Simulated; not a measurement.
Does relaxation matter for the field gradients of PbO2?

Start: an entry of the Crystallography Open Database (COD), taken as it stands.

Space group Pbcn (No. 60); a = 4.9470, b = 5.9510, c = 5.4970 Å.

| site | Wyckoff | site symmetry | x | y | z |
| --- | --- | --- | --- | --- | --- |
| Pb | 4c | .2. | 0.0000 | 0.1780 | 0.2500 |
| O | 8d | 1 | 0.2760 | 0.4100 | 0.4250 |

One atom of each set is listed.

Computed with an electronic-structure code: DFT, PBE, plane waves and PAW, scalar-relativistic, 420 eV cutoff, Γ-centred 7×6×6 k-points, Fermi–Dirac smearing 0.05 eV.

The largest force at the start is 1.0 eV/Å. Relaxing the ions at fixed cell moves them by 0.087 Å at most (atom 5, O) and 0.072 Å rms.

```json
{"site": "Pb", "moved (Å)": "0.017", "first shell before": "6 O at 2.17 Å", "first shell after": "6 O at 2.13–2.23 Å", "V_zz before (10²¹ V/m²)": "-5.94", "η before": "0.43"}
{"site": "O", "moved (Å)": "0.087", "first shell before": "3 Pb at 2.17 Å", "first shell after": "3 Pb at 2.13–2.23 Å", "V_zz before (10²¹ V/m²)": "-11.87", "η before": "0.36"}
```

(1) What are V_zz and η after the relaxation?

Results:

(1) 

```json
{"site": "Pb", "V_zz after": "-7.50", "η after": "0.17", "change of V_zz": "-1.56"}
{"site": "O", "V_zz after": "-11.32", "η after": "0.46", "change of V_zz": "+0.55"}
```

The largest change of V_zz is on Pb, from -5.94 to -7.50. In per cent, |V_zz| changes by +26 on Pb, -5 on O (all sites that start above 2). On Pb V_xx and V_yy change places (or their axes turn by over 50°), so the two values of η hide a larger change.

With no gap above 0.1 eV, as in a metal, the gradients can converge slowly in k. Spin–orbit coupling is left out, which by the program's warning shifts gradients at and beside heavy atoms such as Pb by some per cent, and by up to a factor of two. Semilocal functionals make gaps too small and can close them, so the real compound need not be a metal.
Before: At this cell the PBE pressure is 10 GPa, so with PBE the cell would grow if it were relaxed. The entry's cell may itself be off.
After: At this cell the PBE pressure is 8 GPa, so with PBE the cell would grow if it were relaxed.

Timing: of two timed runs behind this (inputs of 12 atoms), the shorter needed 61 s of wall time and the longer 3.1 min, on one thread of Intel Xeon Platinum 8259CL (Skylake/Cascade Lake). Launch command: `dft run input.yaml --threads 1 --pin off --max-ram 2560MiB --backend cpu --events-out ev --progress --plain --runs-dir out`. The hosts were shared with other jobs. The program was a development build.
